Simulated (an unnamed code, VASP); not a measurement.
## RbCl: VASP beside the unnamed code

```
Rb Cl
1.0
     3.78468    0.00000    0.00000
     0.00000    3.78468    0.00000
     0.00000    0.00000    3.78468
Rb Cl
1 1
Direct
  0.00000 0.00000 0.00000
  0.50000 0.50000 0.50000
```

Measurements of this composition are mostly on another form, of space group No. 225.

Alike in both runs: functional LDA; k mesh 6 × 6 × 6; occupations gaussian, width 0.02 eV; no spin polarisation.

The unnamed code relaxed the structure, and its values are those at the end. VASP's run is a single point on that final structure, the one shown.

|  | VASP | unnamed code |
| --- | --- | --- |
| version | VASP 6.6.1 | unnamed code |
| potentials or method | VASP PAW LDA potentials, release 64 (Rb_sv, Cl) | scalar-relativistic, plane waves, PAW |
| plane-wave cutoff (eV) | 520 | 420 |
| valence electrons in the cell | 16 | 16 |

The unnamed code gave:

| Quantity | Value |
| --- | --- |
| gap on the k mesh at the Fermi level (eV) | 5.10 |
| least direct gap on the mesh (eV) | 5.18 |
| pressure (GPa) | 0.0 |

Q: What did VASP give for the same quantities?

A: gap on the k mesh at the Fermi level (eV): 5.12; least direct gap on the mesh (eV): 5.19; pressure (GPa): 0.1.

A k mesh can miss the band edges. As with any semilocal functional, this LDA gap is likely too small.
